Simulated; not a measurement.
MoH4O5, one structure, two calculations

Cell: a computed structure from the Materials Project (it need not be an observed phase).

Space group Pc (No. 7); a = 6.1728, b = 4.2481, c = 7.8535 Å, β = 100.65°.

| site | Wyckoff | site symmetry | x | y | z |
| --- | --- | --- | --- | --- | --- |
| H1 | 2a | 1 | 0.4332 | 0.5641 | 0.8828 |
| H2 | 2a | 1 | 0.6257 | 0.7709 | 0.1026 |
| H3 | 2a | 1 | 0.5552 | 0.2903 | 0.0049 |
| H7 | 2a | 1 | 0.4257 | 0.9944 | 0.2245 |
| Mo | 2a | 1 | 0.9947 | 0.9142 | 0.2742 |
| O11 | 2a | 1 | 0.9872 | 0.0076 | 0.9957 |
| O13 | 2a | 1 | 0.5006 | 0.5071 | 0.0008 |
| O15 | 2a | 1 | 0.9943 | 0.5063 | 0.2600 |
| O17 | 2a | 1 | 0.2972 | 0.0148 | 0.2851 |
| O18 | 2a | 1 | 0.6793 | 0.9609 | 0.1815 |

One atom of each set is listed.

First run. Computed with an electronic-structure code: DFT, PBE, plane waves and PAW, scalar-relativistic, 420 eV cutoff, Γ-centred 4×5×3 k-points, Fermi–Dirac smearing 0.02 eV.

```json
{"site": "H1", "V_zz (10²¹ V/m²)": "4.01", "η": "0.10"}
{"site": "H2", "V_zz (10²¹ V/m²)": "2.02", "η": "0.11"}
{"site": "H3", "V_zz (10²¹ V/m²)": "3.79", "η": "0.10"}
{"site": "H7", "V_zz (10²¹ V/m²)": "3.03", "η": "0.02"}
{"site": "Mo", "V_zz (10²¹ V/m²)": "-12.21", "η": "0.96"}
{"site": "O11", "V_zz (10²¹ V/m²)": "3.57", "η": "0.68"}
{"site": "O13", "V_zz (10²¹ V/m²)": "-14.84", "η": "0.75"}
{"site": "O15", "V_zz (10²¹ V/m²)": "-1.66", "η": "0.63"}
{"site": "O17", "V_zz (10²¹ V/m²)": "10.16", "η": "0.21"}
{"site": "O18", "V_zz (10²¹ V/m²)": "-7.08", "η": "0.89"}
```

Second run. The same atoms and settings, except that the functional is r2SCAN and the cutoff is 500 eV.

(1) What does the second run give?

## Answers

(1) 

```tsv
site	V_zz	η	change of V_zz
H1	3.91	0.10	-0.10
H2	1.91	0.12	-0.11
H3	3.70	0.10	-0.09
H7	2.95	0.02	-0.08
Mo	-12.78	0.96	-0.57
O11	3.75	0.65	+0.18
O13	-15.06	0.75	-0.22
O15	-1.74	0.71	-0.08
O17	10.49	0.23	+0.33
O18	-7.44	0.89	-0.36
```

The largest change of V_zz is on Mo, from -12.21 to -12.78. In per cent, |V_zz| changes by -5 to -2 on H, +5 on Mo, +1 to +5 on O (all sites that start above 0.5).

Without spin–orbit coupling (the program notes it for Mo) the gradients can shift by some per cent, and by up to a factor of two, as the program warns. The lattice is static: at room temperature water may turn and average the couplings of its hydrogen.
For the first run: The largest force is 0.9 eV/Å, so the atoms aren't at the calculated equilibrium and relaxing them would move these values.
For the second run: At this cell the r2SCAN pressure is -7 GPa, so with r2SCAN the cell would shrink if it were relaxed. The entry's cell may itself be off. The largest force is 1.4 eV/Å, so the atoms aren't at the calculated equilibrium and relaxing them would move these values.

Of two timed runs behind this (inputs of 20 atoms), the shorter took 46 s of wall time and the longer 89 s, on one thread of Arm Neoverse V2. Launch command: `dft run input.yaml --threads 1 --pin off --max-ram 2560MiB --backend cpu --events-out ev --progress --plain --runs-dir out`. The hosts were shared, and the program was a development build.
